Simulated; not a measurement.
Runs of the program on CaS (Oldhamite). Symmetry: Fm-3m, No. 225, cubic system. The conventional cell has a = 5.686 Å, b = 5.686 Å, c = 5.686 Å, α = 90.00°, β = 90.00°, γ = 90.00°. Ca (site symmetry m-3m) has 6 S at 2.84 Å as nearest neighbours. Around S (site symmetry m-3m) lie 6 Ca at 2.84 Å.

```csv
task,level,potentials or basis,k mesh,cutoff (eV),basis error allowed,gap on the mesh (eV),pressure (GPa)
single point,HSE06,all-electron PAW datasets made for the crystal,6 × 6 × 6,270,-,3.40,0.4
single point,PBE0,all-electron PAW datasets made for the crystal,6 × 6 × 6,270,-,(a),0.3
band structure,LDA,"all-electron LAPW, scalar-relativistic",8 × 8 × 8,166,0.001 eV/atom,2.14,-3.8
band structure,r2SCAN,"all-electron LAPW, scalar-relativistic",8 × 8 × 8,167,0.001 eV/atom,(c),0.3
band structure,PBEsol,"all-electron LAPW, scalar-relativistic",8 × 8 × 8,167,0.001 eV/atom,2.23,(b)
```

Alike in all rows: no spin polarisation; cell as given; smearing fermi-dirac 0.05 eV.

Problem. Fill in the values left out.

Solution. (a) 4.10; (b) -1.6; (c) 2.79.

A k mesh can miss the band edges.

The runs don't all hold the same shells in valence.

Runs at the PBE level aren't shown here.

Wall-clock times with 2 atoms in the input: LDA band structure, 4.8 s; PBEsol band structure, 5 s; r2SCAN band structure, 6.3 s; PBE0 single point, 67 s; HSE06 single point, 69 s. They ran on one thread of Arm Neoverse V2. This isn't a like-for-like benchmark. The hosts were shared with other jobs. The program was a development build.
